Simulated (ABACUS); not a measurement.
Runs of ABACUS 3.10.1 on HgSe. Symmetry: F-43m, No. 216, cubic system. The conventional cell has a = 6.078 Å, b = 6.078 Å, c = 6.078 Å, α = 90.00°, β = 90.00°, γ = 90.00°. Hg (site symmetry -43m) is surrounded by 4 Se at 2.63 Å. Se (site symmetry -43m) has 4 Hg at 2.63 Å as nearest neighbours. 

| task | potentials or basis | cell | k mesh | eigensolver | symmetry key | path | points for each segment of the path | gap on the mesh (eV) | pressure (GPa) |
| --- | --- | --- | --- | --- | --- | --- | --- | --- | --- |
| single point | PseudoDojo NC SR 0.4.1 PBE standard, DZP LCAO (the cutoffs set its grid) | as given | 8 × 8 × 8 | genelpa | 1 | - | - | none | 5.4 |
| single point | SPMS ONCV 1.0 PBE, TZDP LCAO (the cutoffs set its grid) | as given | 7 × 7 × 7 | genelpa | 1 | - | - | none | 5.1 |
| single point | PseudoDojo NC SR 0.4.1 PBE standard, TZDP LCAO (the cutoffs set its grid) | as given | 8 × 8 × 8 | genelpa | 1 | - | - | none | (a) |
| single point | PseudoDojo NC SR 0.4.1 PBE standard, DZP LCAO (the cutoffs set its grid) | atoms moved at random, drawn with an rms of 0.05 Å | 8 × 8 × 8 | genelpa | 1 | - | - | none | 5.4 |

Alike in all rows: level PBE; no spin polarisation; cutoff (eV) 1361; smearing fermi-dirac 0.05 eV.

Estimate the missing entries.

(a) 5.0.

Caveats: the atomic orbitals were generated for these runs and aren't a published set; the basis of atomic orbitals isn't converged, which shifts pressures, moduli and gaps.

A k mesh can miss the band edges, and the runs leave out spin-orbit coupling on Hg, Se.

A gap of «none» marks a metal or a gap under the smearing width.

Wall times with 2 atoms in the input: PBE band structure, 9.1 s on 4 MPI ranks of Intel Xeon Platinum 8488C (Sapphire Rapids); PBE single point (3 runs), 5 to 9.4 s each on 4 MPI ranks of AMD EPYC 7B13 (Zen 3). Launch command of the longest: `OMP_NUM_THREADS=1 mpirun -np 4 abacus > log`. The times give a sense of scale, and aren't a controlled comparison. The hosts were shared, so the times are rough.
